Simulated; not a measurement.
All cells below were computed with r2SCAN (plane-wave PAW, no spin polarisation, atoms fixed as given).

**Question.** Rank them by pressure, from most stretched to most compressed.
A.
Rb2SrYF6 (500 eV, 7×7×7 mesh on the cell that ran, as a rule the primitive one, gaussian 0.1745 eV)
```
F Sr Y Rb
1.0
     0.00000    4.58556    4.58556
     4.58556    0.00000    4.58556
     4.58556    4.58556    0.00000
F Sr Y Rb
6 1 1 2
Direct
  0.75600 0.24400 0.24400
  0.24400 0.75600 0.24400
  0.24400 0.75600 0.75600
  0.75600 0.24400 0.75600
  0.24400 0.24400 0.75600
  0.75600 0.75600 0.24400
  0.50000 0.50000 0.50000
  0.00000 0.00000 0.00000
  0.25000 0.25000 0.25000
  0.75000 0.75000 0.75000
```
B.
BaTiO3 (500 eV, 6×3×6 mesh on the cell that ran, as a rule the primitive one, tetrahedron)
```
Ba Ti O
1.0
     3.99059    0.00000    0.00000
     0.02146    7.98117    0.00000
     0.01073    0.01070    3.99056
Ba Ti O
2 2 6
Direct
  0.00000 0.00000 0.00000
  0.00000 0.50000 0.00000
  0.48640 0.24320 0.48640
  0.48640 0.74320 0.48640
  0.50930 0.25465 0.01810
  0.50930 0.75465 0.01810
  0.01810 0.25465 0.50930
  0.01810 0.75465 0.50930
  0.50930 0.00905 0.50930
  0.50930 0.50905 0.50930
```
C.
AgSb3Pb2 (500 eV, 8×8×4 mesh on the cell that ran, as a rule the primitive one, gaussian 0.144 eV)
```
Sb Ag Pb
1.0
     4.24704    0.00000    0.00000
     0.00000    4.24704    0.00000
     0.00000    0.00000    9.30794
Sb Ag Pb
3 1 2
Direct
  0.50000 0.50000 0.00000
  0.00000 0.50000 0.38200
  0.50000 0.00000 0.61800
  0.00000 0.00000 0.00000
  0.00000 0.50000 0.73400
  0.50000 0.00000 0.26600
```

**Answer.** C (0.9 GPa), A (2.5 GPa), B (3.6 GPa).

Origins: AgSb3Pb2, a known structure type with other elements, at an estimated volume; Rb2SrYF6, a known structure type with other elements, at an estimated volume; BaTiO3, a database entry at a rescaled volume. Caveats for one or more cells: many states at the Fermi level without spin polarisation, so a magnetic state may lie lower; wide smearing; empty levels are not fully converged; forces and stress under tetrahedra may miss the slope of the energy.

Run times: 3 timed runs behind this (inputs of 6 to 10 atoms) took 64 s to 1.8 min of wall time each, on one thread (processor not recorded). The program was a development build.
